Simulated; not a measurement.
# What settings do to one calculation: Co started on a Ga site in spinel MgGa2O4, 14 atoms, charge 0

unnamed code (PAW, plane waves), atoms fixed. The base input:

```yaml
crystal:
  lattice:
    - [0.000000, 4.179984, 4.179984]
    - [4.179984, 0.000000, 4.179984]
    - [4.179984, 4.179984, 0.000000]
  atoms:
    - { symbol: Mg, position: [0.118130, 0.114178, 0.151281] }
    - { symbol: Mg, position: [0.857323, 0.877013, 0.851242] }
    - { symbol: Co, position: [0.475909, 0.488036, 0.539795] }
    - { symbol: Ga, position: [0.499106, 0.483544, 0.041236] }
    - { symbol: Ga, position: [0.509493, 0.017297, 0.477751] }
    - { symbol: Ga, position: [0.997846, 0.517655, 0.489881] }
    - { symbol: O, position: [0.226666, 0.265816, 0.268728] }
    - { symbol: O, position: [0.256302, 0.258889, 0.724300] }
    - { symbol: O, position: [0.219419, 0.797364, 0.272839] }
    - { symbol: O, position: [0.731949, 0.239932, 0.270856] }
    - { symbol: O, position: [0.739401, 0.726129, 0.314485] }
    - { symbol: O, position: [0.747971, 0.737488, 0.710407] }
    - { symbol: O, position: [0.726192, 0.292584, 0.732720] }
    - { symbol: O, position: [0.288003, 0.749435, 0.735492] }
kpoints:
  mp_grid: { grid: [2, 2, 2], shift: [0.5, 0.5, 0.5] }
hamiltonian:
  xc: pbesol
scf:
  occupations: { method: fermi_dirac, width: 0.01 }
output:
  forces: true
  eigenvalues: true
  stress: true
  populations: true
```

Command:

```sh
dft run in.yaml --threads 8 --pin off --max-ram 13300MiB --runs-dir r --events-out ev --progress --plain
```

It converged in 10 iterations and 0.9 s of wall time on a shared host; largest force component 8.92 eV/Å, pressure 3.77 GPa. The cutoff was the default, 420 eV. The base isn't a converged reference: it has few k points, and its atoms are unrelaxed, some of them close together. Each run below changes the keys shown and caps the iterations.

| run | changed | ending | iterations | free energy less the base (meV per atom) | rms change of forces (eV/Å) | change of pressure (GPa) | wall time (s, shared host) |
| --- | --- | --- | --- | --- | --- | --- | --- |
| 1 | mixing beta 0.1, width 0.03 eV, max_iter 70, k points a 3×3×3 mesh centred on Γ | converged | 11 | -0.6 | 0.017 | 0.00 | 2 CPU |
| 2 | ecutwfc 180 eV, max_iter 50 | converged | 13 | 12885.6 | 3.722 | 26.03 | 0.5 CPU |
| 3 | width 2.0 eV, dispersion rvv10, mixing algorithm broyden, max_iter 50 | refused | – | – | – | – | – |
| 4 | ecutrho_ratio 6, width 2.0 eV, max_iter 50 | converged | 8 | -1570.2 | 1.796 | 31.03 | 1.2 CPU |
| 5 | occupations cold, xc_grid 1 (2 is the default), max_iter 80 | converged | 10 | 0.0 | 0.000 | 0.00 | 0.8 CPU |
| 6 | occupations tetrahedron, xc rpbe, max_iter 100 | converged | 11 | other zero | 0.322 | 11.04 | 0.9 CPU |
| 7 | ecutrho_ratio 8, xc pbe, max_iter 100 | converged | 10 | other zero | 0.210 | 6.24 | 0.9 CPU |
| 8 | mixing algorithm msr1, max_iter 50 | converged | 10 | 0.0 | 0.000 | 0.00 | 0.8 CPU |

«Other zero»: another functional, charge or dispersion term moves the zero of energy, so the difference says nothing of accuracy.

Which changes leave the result alone, and which of the same physical model moves the forces most?

The forces move by under 0.002 eV/Å in runs 5, 8. Run 2 (ecutwfc 180 eV, max_iter 50) moves them most among the runs with the same functional, charge and dispersion term, by 3.722 eV/Å.

Why did some runs give no result?

- run 3: inconsistent input (hamiltonian.dispersion, hamiltonian.xc): `dispersion: rvv10` has no transferable b for PBE exchange — Sabatini et al. (2013) fitted b=6.3 to rPW86, and the PBE refits of Peng & Perdew (2017) are task-dependent (b=6.6 S22 / b=10.0 layered). …

Hardware used for the timed runs behind this: 8 threads of Intel Xeon 6975P-C. The machines were shared with other jobs. The program was a development build.
